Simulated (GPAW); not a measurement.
Wanted: an ASE script for a GPAW 26.7.0 run.

| Property | Result |
| --- | --- |
| Task | relaxation of cell and atoms |
| Functional | PBE |
| Dispersion | D4 |
| Potentials or basis | GPAW PAW data sets (gpaw-data 1.2.1) |
| Cutoff | 600 eV |
| Basis | pw |
| k mesh | 6 × 6 × 3 |
| Occupations | fermi-dirac, width 0.05 eV |
| Spin | no spin polarisation |
| Maxiter | 150 |
| Optimizer | FIRE |
| Fmax | 0.01 eV/Å |
| Max steps | 60 |

The structure of SnSe2 lies in SnSe2.xyz:

```xyz
3
Lattice="3.8110000000 0.0000000000 0.0000000000 -1.9055000000 3.3004228138 0.0000000000 0.0000000000 0.0000000000 6.1360000000" Properties=species:S:1:pos:R:3 pbc="T T T"
Sn     0.0000000000      0.0000000000      0.0000000000
Se     1.9055000002      1.1001409378      4.6081360000
Se    -0.0000000002      2.2002818760      1.5278640000
```

These files were run (other wordings do the same):

run.py

```python
from ase.calculators.mixing import SumCalculator
from ase.filters import FrechetCellFilter
from ase.io import read, write
from ase.optimize import FIRE
from dftd4.ase import DFTD4
from gpaw import GPAW, PW

atoms = read('SnSe2.xyz')

calc = GPAW(mode=PW(600),
            xc='PBE',
            kpts={'size': (6, 6, 3), 'gamma': True},
            occupations={'name': 'fermi-dirac', 'width': 0.05},
            nbands=24,
            convergence={'density': 1e-05, 'energy': 1e-05},
            maxiter=150,
            txt='gpaw.txt')
atoms.calc = SumCalculator([calc, DFTD4(method='pbe')])
opt = FIRE(FrechetCellFilter(atoms), trajectory='relax.traj', logfile='-')
done = opt.run(fmax=0.01, steps=60)
calc.write('gs.gpw')
write('result.traj', atoms)
print('Converged:', done)
print('Cell:', atoms.cell.cellpar().round(4))
print('Volume:', round(atoms.get_volume(), 4))
print(atoms.get_scaled_positions().round(5))
```

Potentials or basis: GPAW PAW data sets (gpaw-data 1.2.1), pw.

Run with:

```console
$ OMP_NUM_THREADS=1 python run.py
```

Results of the run:

The relaxed volume is 25.78 Å³/atom. The relaxed cell is a = 3.833 Å, b = 3.833 Å, c = 6.078 Å, α = 90.00°, β = 90.00°, γ = 120.00° and the space group after relaxing (to 0.05 Å) is P-3m1 (No. 164). The energy gained by relaxing is 17.6 meV/atom. The ionic steps are 39 and the pressure after relaxing is -0.1 GPa. The largest force after relaxing is 0.009 eV/Å. The band gap on the k mesh is 0.60 eV, indirect (least direct gap 0.93 eV). The dispersion energy per atom is -0.396 eV.

Caveat: the real-space grid changes only in steps as the cell moves; spin-orbit coupling is left out, which moves the levels of the heavy elements; an odd mesh through Γ misses points on the zone boundary, where band edges often lie.

Wall time 5.7 min on 1 thread of Intel(R) Xeon(R) 6975P-C (Granite Rapids) (shared host), peak memory 0.29 GiB.
